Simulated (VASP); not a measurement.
# AlCu3 (Fm-3m) in VASP: notebook

One crystal, AlCu3, is run at these levels: PBEsol, PBE; tasks: equation of state.

Program: VASP 6.6.1. These are calculated values, not measurements. Logs are shortened: lines on timing, memory, paths and dates and some standing lists are left out, and cuts for length are marked.

## (1) The crystal as given

The structure is cubic, space group Fm-3m (No. 225). The conventional cell has a = 5.776 Å, b = 5.776 Å, c = 5.776 Å, α = 90.00°, β = 90.00°, γ = 90.00°. Cu (site symmetry -43m) has 4 Al at 2.50 Å and 4 Cu at 2.50 Å as nearest neighbours. Around Cu (site symmetry m-3m) lie 8 Cu at 2.50 Å. Around Al (site symmetry m-3m) lie 8 Cu at 2.50 Å.

The cell comes from a database or a generator and needn't be the stable form of this composition.

## (2) Equation of state, PBEsol, 11.32 Å³/atom (volume scaled by 0.94)

INCAR reads:

```
SYSTEM = AlCu3
PREC     = Accurate       ! precision mode
ENCUT    = 520            ! plane-wave cutoff, eV
EDIFF    = 1E-7           ! SCF threshold, eV
ISMEAR   = -1             ! smearing method
SIGMA    = 0.05           ! smearing width, eV
LREAL    = .FALSE.        ! projectors in reciprocal space
LASPH    = .TRUE.         ! aspherical terms in the spheres
NELM     = 100            ! most SCF steps
ALGO     = Normal         ! electronic algorithm
ISIF     = 2              ! what is computed and relaxed
LWAVE    = .FALSE.        ! write WAVECAR
LCHARG   = .FALSE.        ! write CHGCAR
GGA      = PS             ! functional
NBANDS   = 26             ! bands
```

KPOINTS reads:

```
regular mesh
0
G
  8 8 8
  0 0 0
```

POSCAR reads:

```
AlCu3
1.0
    0.0000000000      2.8290554457      2.8290554457
    2.8290554457      0.0000000000      2.8290554457
    2.8290554457      2.8290554457      0.0000000000
Cu Al
3 1
Direct
    0.7500000000      0.7500000000      0.7500000000
    0.2500000000      0.2500000000      0.2500000000
    0.5000000000      0.5000000000      0.5000000000
    0.0000000000      0.0000000000      0.0000000000
```

Potentials or basis: VASP PAW PBE potentials, release 64 (Cu, Al).

The run is started by

```sh
$ cat potpaw_PBE.64/Cu/POTCAR potpaw_PBE.64/Al/POTCAR > POTCAR
$ mpirun -np 1 vasp_std > vasp.out
```

OUTCAR:

```text
SYSTEM = AlCu3
   PREC = Accurate
   ENCUT = 520
   EDIFF = 1E-7
   ISMEAR = -1
   LREAL = .FALSE.
   LASPH = .TRUE.
   NELM = 100
   ISIF = 2
   GGA = PS

 Found     29 irreducible k-points:

 Following reciprocal coordinates:
            Coordinates               Weight
  0.000000  0.000000  0.000000      1.000000
  0.125000  0.000000  0.000000      8.000000
  0.250000  0.000000  0.000000      8.000000
  0.375000  0.000000  0.000000      8.000000
  0.500000  0.000000  0.000000      4.000000
  0.125000  0.125000  0.000000      6.000000
   k-points           NKPTS =     29   k-points in BZ     NKDIM =     29   number of bands    NBANDS=     26
   number of dos      NEDOS =    301   number of ions     NIONS =      4
   total plane-waves  NPLWV =  27000
   dimension x,y,z NGX =    30 NGY =   30 NGZ =   30
   dimension x,y,z NGXF=    60 NGYF=   60 NGZF=   60
   ions per type =               3   1
   NGX,Y,Z   is equivalent  to a cutoff of  12.47, 12.47, 12.47 a.u.
   NGXF,Y,Z  is equivalent  to a cutoff of  24.93, 24.93, 24.93 a.u.
 SYSTEM =  AlCu3
   PREC   = accura    normal or accurate (medium, high low for compatibility)
   ISTART =      0    job   : 0-new  1-cont  2-samecut
   ICHARG =      2    charge: 1-file 2-atom 10-const
   ISPIN  =      1    spin polarized calculation?
   LNONCOLLINEAR =      F non collinear calculations
   LSORBIT =      F    spin-orbit coupling
   LASPH  =      T    aspherical Exc in radial PAW
   ENCUT  =  520.0 eV  38.22 Ry    6.18 a.u.   7.44  7.44  7.44*2*pi/ulx,y,z
   NELM   =    100;   NELMIN=  2; NELMDL= -5     # of ELM steps
   EDIFF  = 0.1E-06   stopping-criterion for ELM
   LREAL  =      F    real-space projection
   EDIFFG = 0.1E-05   stopping-criterion for IOM
   NSW    =      0    number of steps for IOM
   IBRION =     -1    ionic relax: 0-MD 1-quasi-New 2-CG
   NFREE  =      0    steps in history (QN), initial steepest desc. (CG)
   ISIF   =      2    stress and relaxation
   ISYM   =      2    0-nonsym 1-usesym 2-fastsym
   POTIM  = 0.5000    time-step for ionic-motion
   TEBEG  =    0.0;   TEEND  =   0.0 temperature during run
   PSTRESS=    0.0 pullay stress
   NELECT =      36.0000    total number of electrons
   NUPDOWN=      -1.0000    fix difference up-down
   EMIN   =  10.00;   EMAX   =-10.00  energy-range for DOS
   EFERMI =   0.00;   METHOD = LEGACY
   ISMEAR =    -1;   SIGMA  =   0.05  broadening in eV -4-tet -1-fermi 0-gaus
   EFERMI_NEDOS =   21; number of points for ismear=-14 and -15
   IALGO  =     38    algorithm
   IMIX   =      4    mixing-type and parameters
     AMIX     =   0.40;   BMIX     =  1.00
     AMIX_MAG =   1.60;   BMIX_MAG =  1.00
  volume/ion in A,a.u.               =      11.32        76.40
  Fermi-wavevector in a.u.,A,eV,Ry     =   1.516553  2.865869 31.292481  2.299932
  Thomas-Fermi vector in A             =   2.625927
   LORBIT       =      0    0 simple, 1 ext, 2 COOP (PROOUT), +10 PAW based schemes
   GGA     = PS    functional components
   LHFCALC =     F    Hartree Fock is set to
   AEXX    =    0.0000 exact exchange contribution
   IVDW    =     0    specifies the selected vdW correction
   LEPSILON=     F    determine dielectric tensor
   LRPA    =     F    only Hartree local field effects (RPA)
 non-spin polarized calculation
  energy-cutoff  :      520.00
  volume of cell :       45.29
 maximum number of plane-waves:      1243
 NGX is ok and might be reduce to    30
   NGX = 15   NGY = 15   NGZ = 15

 number of electron      36.0000046 magnetization

 Free energy of the ion-electron system (eV)
  ---------------------------------------------------
  ext. energy  EPLUGINS =         0.00000000
  ---------------------------------------------------
  free energy    TOTEN  =       -17.65364682 eV

  energy without entropy =      -17.65033210  energy(sigma->0) =      -17.65198946

 E-fermi :   9.3560     XC(G=0): -12.8058

 val. band max:        9.2491734708   @ k =   0.3750   0.2500   0.0000
 cond. band min:       9.4856467782   @ k =   0.2500   0.1250   0.0000
 fundamental gap:      0.2364733073
 Fermi energy:         9.3560304969

 k-point     1 :       0.0000    0.0000    0.0000
  band No.  band energies     occupation
      1      -1.7700      2.00000
      2       4.2732      2.00000
      3       4.2732      2.00000
      4       4.3955      2.00000
      5       4.3955      2.00000
      6       4.3955      2.00000
[... 18 lines left out ...]
     25      16.3976      0.00000
     26      16.3976      0.00000

 k-point     2 :       0.1250    0.0000    0.0000
  band No.  band energies     occupation
      1      -1.5436      2.00000
      2       4.2425      2.00000
      3       4.2425      2.00000
      4       4.3067      2.00000
      5       4.5277      2.00000
      6       4.5277      2.00000
[... 18 lines left out ...]
     25      15.9090      0.00000
     26      16.6077      0.00000

 k-point     3 :       0.2500    0.0000    0.0000
  band No.  band energies     occupation
      1      -0.8766      2.00000
      2       3.9890      2.00000
      3       4.2795      2.00000
      4       4.2795      2.00000
      5       4.7496      2.00000
      6       4.7496      2.00000
[... 18 lines left out ...]
     25      16.7539      0.00000
     26      17.9944      0.00000

 k-point     4 :       0.3750    0.0000    0.0000
  band No.  band energies     occupation
      1       0.1867      2.00000
      2       3.0311      2.00000
      3       4.3788      2.00000
      4       4.3788      2.00000
      5       4.9012      2.00000
      6       4.9203      2.00000
[... 18 lines left out ...]
     25      18.5629      0.00000
     26      20.0609      0.00000

 k-point     5 :       0.5000    0.0000    0.0000
  band No.  band energies     occupation
      1       1.3770      2.00000
      2       1.7744      2.00000
      3       4.4379      2.00000
      4       4.4379      2.00000
      5       4.9268      2.00000
      6       4.9698      2.00000
[... 18 lines left out ...]
     25      20.0404      0.00000
     26      22.2261      0.00000

 k-point     6 :       0.1250    0.1250    0.0000
  band No.  band energies     occupation
      1      -1.4685      2.00000
      2       4.0534      2.00000
      3       4.3637      2.00000
      4       4.4880      2.00000
      5       4.4880      2.00000
      6       4.4920      2.00000
[... 18 lines left out ...]
     25      17.3776      0.00000
     26      17.3776      0.00000

 [... further k-points ...]
[... 5 lines left out ...]
  --------------------------------------------------------------------------------------
  -------------------------------------------------------------------------------------
  Total        2.9740228      2.9740228      2.9740228     -0.0000000      0.0000000      0.0000000
  in kB      105.2205353    105.2205353    105.2205353     -0.0000000      0.0000000      0.0000000
  external PRESSURE =     105.2205353 kB  Pullay stress =       0.0000000 kB

 VOLUME and BASIS-vectors are now :
 -----------------------------------------------------------------------------
  energy-cutoff  :      520.00
  volume of cell :       45.29
      direct lattice vectors                 reciprocal lattice vectors
     0.000000000  2.829055446  2.829055446    -0.176737434  0.176737434  0.176737434
     2.829055446  0.000000000  2.829055446     0.176737434 -0.176737434  0.176737434
     2.829055446  2.829055446  0.000000000     0.176737434  0.176737434 -0.176737434

 POSITION                                       TOTAL-FORCE (eV/Angst)
 -----------------------------------------------------------------------------------
      4.24358      4.24358      4.24358        -0.000000     -0.000000     -0.000000
      1.41453      1.41453      1.41453         0.000000      0.000000      0.000000
      2.82906      2.82906      2.82906        -0.000000     -0.000000      0.000000
      0.00000      0.00000      0.00000        -0.000000     -0.000000      0.000000
 -----------------------------------------------------------------------------------
    total drift:                                0.000000     -0.000000      0.000000

  FREE ENERGIE OF THE ION-ELECTRON SYSTEM (eV)
  ---------------------------------------------------
  free  energy   TOTEN  =       -17.6536468155 eV

  energy  without entropy=      -17.6503320977  energy(sigma->0) =      -17.65198946
```

Run time: 40 s. Hardware: 1 thread of Intel Xeon Platinum 8488C (Sapphire Rapids), shared host; peak memory 0.18 GiB.

What came out:

| Quantity | Value |
| --- | --- |
| Free energy | -17.6536 eV |
| Pressure | 10.5 GPa |
| Band gap on the k mesh | none (metal or under the smearing width) |

Caveat: the PAW data sets were made with another functional, which shifts forces and pressure a little.

## (3) Equation of state, PBEsol, 11.56 Å³/atom (volume scaled by 0.96)

INCAR is that of step 2.

KPOINTS is that of step 2.

POSCAR reads:

```
AlCu3
1.0
    0.0000000000      2.8489790278      2.8489790278
    2.8489790278      0.0000000000      2.8489790278
    2.8489790278      2.8489790278      0.0000000000
Cu Al
3 1
Direct
    0.7500000000      0.7500000000      0.7500000000
    0.2500000000      0.2500000000      0.2500000000
    0.5000000000      0.5000000000      0.5000000000
    0.0000000000      0.0000000000      0.0000000000
```

Potentials or basis: VASP PAW PBE potentials, release 64 (Cu, Al).

The run is started by

```sh
$ cat potpaw_PBE.64/Cu/POTCAR potpaw_PBE.64/Al/POTCAR > POTCAR
$ mpirun -np 1 vasp_std > vasp.out
```

Run time: 44 s. Hardware: 1 thread of Intel Xeon Platinum 8488C (Sapphire Rapids), shared host; peak memory 0.18 GiB.

Results (log left out):

```
Free energy            : -17.7046 eV
Pressure               : 6.6 GPa
Band gap on the k mesh : none (metal or under the smearing width)
```

Caveat: the PAW data sets were made with another functional, which shifts forces and pressure a little.

## (4) Equation of state, PBEsol, 11.80 Å³/atom (volume scaled by 0.98)

INCAR is that of step 3.

KPOINTS is that of step 3.

POSCAR reads:

```
AlCu3
1.0
    0.0000000000      2.8686277799      2.8686277799
    2.8686277799      0.0000000000      2.8686277799
    2.8686277799      2.8686277799      0.0000000000
Cu Al
3 1
Direct
    0.7500000000      0.7500000000      0.7500000000
    0.2500000000      0.2500000000      0.2500000000
    0.5000000000      0.5000000000      0.5000000000
    0.0000000000      0.0000000000      0.0000000000
```

The run is started by

```sh
$ cat potpaw_PBE.64/Cu/POTCAR potpaw_PBE.64/Al/POTCAR > POTCAR
$ mpirun -np 1 vasp_std > vasp.out
```

It took 43 s on 1 thread of Intel Xeon Platinum 8488C (Sapphire Rapids), shared host; peak memory 0.18 GiB.

It converged, with:

* Free energy: -17.7330 eV
* Pressure: 3.1 GPa
* Band gap on the k mesh: none (metal or under the smearing width)

Caveat: the PAW data sets were made with another functional, which shifts forces and pressure a little.

(Continued in part 2 of 2.)
